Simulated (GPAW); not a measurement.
Runs of GPAW 26.7.0 on NbRu. It takes space group P4/mmm (No. 123, tetragonal). Conventional cell: a = 3.000 Å, b = 3.000 Å, c = 3.380 Å, α = 90.00°, β = 90.00°, γ = 90.00°. Ru (site symmetry 4/mmm) has 8 Nb at 2.71 Å and 4 Ru at 3.00 Å as nearest neighbours. Around Nb (site symmetry 4/mmm) lie 8 Ru at 2.71 Å and 4 Nb at 3.00 Å. 

```tsv
task	level	potentials or basis	cell	k mesh	smearing	band path	band points	optimizer	fmax	max steps	gap on the mesh (eV)	pressure (GPa)	V0 of scaled cells (Å³/atom)	B0 (GPa)
band structure	PBEsol	PAW data sets generated in the run's folder for this functional, pw	as given	7 × 7 × 6	fermi-dirac 0.05 eV	GXMGZRAZ,XR,MA	100	-	-	-	-	3.7	-	-
equation of state	LDA	the program's PAW data sets (release 1.2.1) made for this functional, pw	as given	7 × 7 × 6	fermi-dirac 0.05 eV	-	-	-	-	-	-	-	(a)	266
relaxation of cell and atoms	PBEsol+D4	PAW data sets generated in the run's folder for this functional, pw	relaxed	8 × 8 × 7	fermi-dirac 0.05 eV	-	-	BFGS	0.02 eV/Å	60	none	-0.1	-	-
single point	LDA	the program's PAW data sets (release 1.2.1) made for this functional, pw	as given	9 × 9 × 8	gaussian 0.02 eV	-	-	-	-	-	none	-1.9	-	-
equation of state	PBEsol	PAW data sets generated in the run's folder for this functional, pw	as given	9 × 9 × 8	fermi-dirac 0.05 eV	-	-	-	-	-	-	-	15.44	(b)
```

Alike in all rows: no spin polarisation; cutoff (eV) 600.

Q: Estimate the missing entries.

A: (a) 15.12; (b) 252.

Caveats: the cell was scaled at fixed shape and fractional positions, which overstates the stiffness of a crystal with free parameters, most of all of layers and chains (some runs); the real-space grid changes only in steps as the cell moves (some runs); pairwise dispersion overbinds metals, which lowers pressure and volume (some runs).

A k mesh can miss the band edges, and the runs leave out spin-orbit coupling on Nb, Ru.

A gap of «none» marks a metal or a gap under the smearing width.

Not every run made on this cell is shown here.

Wall times with 2 atoms in the input: LDA single point, 40 s; PBEsol band structure, 44 s; PBEsol+D4 cell relaxation, 1.9 min; LDA equation of state, 2.7 min; PBEsol equation of state, 3.9 min. They ran on one thread of Arm Neoverse V1 or Arm Neoverse V2. This isn't a like-for-like benchmark. The hosts were shared, so the times are rough.
